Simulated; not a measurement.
## SrHg: the change of pressure and energy less free atoms with volume scale

Results calculated with an electronic-structure code, not measured. Periodic Kohn-Sham DFT of a crystal at fixed atoms, scaled to volume_scale times the given cell; pressure positive in compression, energy less spherical unpolarised free atoms, largest_vzz the field gradient of largest size among the nuclei.

The cell before it is scaled or strained (space group Pm-3m, No. 221):
```
SrHg
1.0
      3.9550     0.0000     0.0000
      0.0000     3.9550     0.0000
      0.0000     0.0000     3.9550
Sr Hg
1 1
Direct
  0.50000 0.50000 0.50000
  0.00000 0.00000 0.00000
```

Settings of every row: method all-electron LAPW; functional PBE; relativity scalar; k mesh 8x8x8; filling fermi-dirac; smearing width 0.08 eV; basis error target 1 meV/atom; nucleus gaussian.

Atom start moment: 0 on all atoms.

Limits: no spin-orbit coupling on heavy atoms.

| row | volume scale | V (Å³/atom) | pressure (GPa) | energy less free atoms (eV/atom) |
| --- | --- | --- | --- | --- |
| 1 | 0.9405 | 29.092 | 3.709 | -1.4032 |
| 2 | 0.97 | 30.004 | ? | ? |
| 3 | 1 | 30.932 | 1.311 | -1.4313 |
| 4 | 1.03 | 31.86 | 0.381 | -1.4361 |
| 5 | 1.06 | 32.788 | -0.402 | -1.4359 |

Question: what pressure and energy less free atoms should row 2 give?

Worked fit of pressure. Take u = (V_r/V)^(2/3) − 1 with V_r = 31.396 Å³ an atom, which is twice the finite (Eulerian) strain; such expansions in the strain, on which the Birch-Murnaghan equation of state is built, carry the rest volume and the bulk modulus. The shown rows have u = 0.05212, 0.00998, -0.00973, -0.02851. Least squares give pressure = 0.8249 + 47.36 × u + 152.94 × u² GPa; a straight line predicts inner rows, each left out in turn, worse (root mean square 0.15 against 0.005 GPa). The rows lie off it by 0.000, -0.002, 0.002, -0.001. The pressure vanishes at u = -0.0185, or V = 32.29 Å³ an atom, and there the bulk modulus at fixed shape and fractions is B = −V dP/dV = (2/3)(1 + u) dP/du = 27.3 GPa. The withheld row has u = 0.03069, so the fit gives 0.8249 + 47.36 × (0.03069) + 152.94 × (0.03069)² = 2.422 GPa.

The calculation gave 2.418 GPa. The fit lies 0.004 GPa (0.097 % of the column's range) above it; its largest miss of a shown row is 0.002 GPa.

Worked fit of energy less free atoms. Take u = (V_r/V)^(2/3) − 1 with V_r = 31.396 Å³ an atom, which is twice the finite (Eulerian) strain; such expansions in the strain, on which the Birch-Murnaghan equation of state is built, carry the rest volume and the bulk modulus. The shown rows have u = 0.05212, 0.00998, -0.00973, -0.02851. Least squares give energy less free atoms = −1.43439 + 0.2454 × u + 6.774 × u² eV/atom; a straight line predicts inner rows, each left out in turn, worse (root mean square 0.0067 against 8.3e-05 eV/atom). All shown rows lie on it to the printed digit. Its lowest point lies at u = -0.0181, or V = 32.27 Å³ an atom, and the curvature there gives the bulk modulus at fixed shape and fractions, B = (4/9)(1 + u)² E″(u)/V = 28.8 GPa. The withheld row has u = 0.03069, so the fit gives −1.43439 + 0.2454 × (0.03069) + 6.774 × (0.03069)² = -1.4205 eV/atom.

The calculation gave -1.4206 eV/atom. The fit lies 0.0001 eV/atom (0.3 % of the column's range) above it, one unit of the last digit.

Run times: 5 timed runs behind this (inputs of 2 atoms) took 6.4 to 11 s of wall time each (median 6.7 s), on one thread (processor not recorded). The program was a development build.
